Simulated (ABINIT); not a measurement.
Ta2C:

```
Ta C
1.0
     3.10590    0.00000    0.00000
    -1.55295    2.68979    0.00000
     0.00000    0.00000    4.94640
Ta C
2 1
Direct
  0.66667 0.33333 0.74799
  0.33333 0.66667 0.25201
  0.00000 0.00000 0.00000
```

Base run:

```yaml
Program: ABINIT 10.8.3 (patched build)
Functional: BLYP
Potentials_or_basis: JTH PAW PBE v2.0
Cutoff: 626 eV
k_mesh: 10 × 10 × 6
Occupations: fermi-dirac, width 0.05 eV
Spin: no spin polarisation
```

Its results: band gap on the k mesh none (metal or under the smearing width); pressure 12.2 GPa; largest force 0.543 eV/Å.

Q: After a change of settings the same cell gave: band gap on the k mesh none (metal or under the smearing width); pressure 3.7 GPa; largest force 0.239 eV/Å. Which change was it?
A. functional from BLYP to AM05
B. functional from BLYP to PW91
C. functional from BLYP to PBEsol
D. functional from BLYP to WC

A: B.

PW91 binds more tightly than BLYP, so the same cell stands under less pressure.

Caveats: the PAW data sets were made with another functional, which shifts forces and pressure a little.

Timing: 11 timed runs behind this (inputs of 3 atoms) needed 85 s to 5.1 min of wall time each (median 95 s), on one thread of Arm Neoverse V1. For example: WC single point, 89 s; PW91 single point, 98 s. The times give a sense of scale, and aren't a controlled comparison. The hosts were shared, so the times are rough.
